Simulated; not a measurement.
Parallel or opposed moments in VF2 (P4_2/mnm)?

All numbers are calculated (LDA+U, U = 3.0 eV, J = 0.9 eV (Liechtenstein form) on V d, fully localised double counting, scalar-relativistic datasets, 420 eV, PAW set soft_2 (made for PBE), 4×4×6 mesh, Gaussian smearing of 0.05 eV) with a plane-wave PAW code.

```yaml
crystal:
  lattice:
    - [4.80300, 0.00000, 0.00000]
    - [0.00000, 4.80300, 0.00000]
    - [0.00000, 0.00000, 3.23500]
  atoms:
    - { symbol: V, position: [0.00000, 0.00000, 0.00000] }
    - { symbol: V, position: [0.50000, 0.50000, 0.50000] }
    - { symbol: F, position: [0.30500, 0.30500, 0.00000] }
    - { symbol: F, position: [0.19500, 0.80500, 0.50000] }
    - { symbol: F, position: [0.69500, 0.69500, 0.00000] }
    - { symbol: F, position: [0.80500, 0.19500, 0.50000] }
```

The structure is that of a cell as deposited in COD, unrelaxed.

Cell and atoms stay fixed; no spin–orbit coupling. The cell holds two magnetic ions, atoms 1 and 2, and the lowest free states with their moments parallel and opposed are compared.

Task: Which order lies lower, by how much, and what else changes?

Result: The opposed one, by 1.1 meV/atom (3.2 meV per magnetic ion). Parallel: gap 1.49 eV, moments V 2.22 μB (cell 6.00 μB), pressure -5.6 GPa. Opposed: gap 2.23 eV, moments V 2.21, -2.21 μB, pressure -5.7 GPa.

Both states fill the shells alike (parallel: V 3↑ 0↓, 3.52 e; opposed: V 3↑ 0↓, 3.52 e; V 0↑ 3↓, 3.52 e; their occupation matrices agree within 0.15, spins exchanged on the turned ion), so they differ in the order of the moments and not in the filling. A natural orbital (eigenvector of a shell's occupation matrix) is counted as filled above 0.75 (0.9 in a metal) and as partly filled from 0.35 up to that; ↑ and ↓ are the spin channels. The gap is wider by 0.74 eV with opposed moments; with parallel ones the gaps within each spin are 1.49 and 7.05 eV. With spin off the cell lies 970.4 meV/atom from the lower state (gap zero (metallic)).

In the opposed pattern, atom 1 has 0 of its 2 magnetic neighbours at 3.23 Å, 8 of 8 at 3.76 Å, 0 of 4 at 4.80 Å, 0 of 8 at 5.79 Å turned against it; the energy difference holds only the couplings to turned neighbours.

Task: The moments are now held at an angle, ending 30° apart (non-collinear spin). What is the energy against the parallel state?

Result: A Heisenberg form, E(θ) − E(0°) = [E(180°) − E(0°)] (1 − cos θ)/2, gives -6.3 × (1 − cos 29.9°)/2 = -0.4 meV per cell; the run gave -0.5 meV. The two agree, though an angle this near a collinear state tests little.

In the lower state the fixed cell carries a pressure of -5.7 GPa (the cell is larger than this level of theory would relax to) and forces up to 0.11 eV/Å; relaxing would change energies and could change the order of close states.

Only these patterns were run; an order that needs another cell may lie lower. At this level the cell was started in 17 ways. For metallic states the mesh is coarse, so energy differences carry some meV/atom. The value of U was drawn from a range and not derived for this compound; another value can change gaps, moments and the order of states. A gap on the mesh alone may shrink between mesh points. Site moments are integrated in small spheres and here fall short of the shell's N↑ − N↓.

Timing: 17 timed runs behind this (inputs of 6 atoms) took 2.3 to 48 s of wall time each (median 5.7 s), on 4 threads of Arm Neoverse V1. Launch command: `dft run input.yaml --threads 4 --pin off --max-ram 6144MiB --backend cpu --events-out ev --progress --plain --runs-dir out`. The hosts were shared, and the program was a development build.
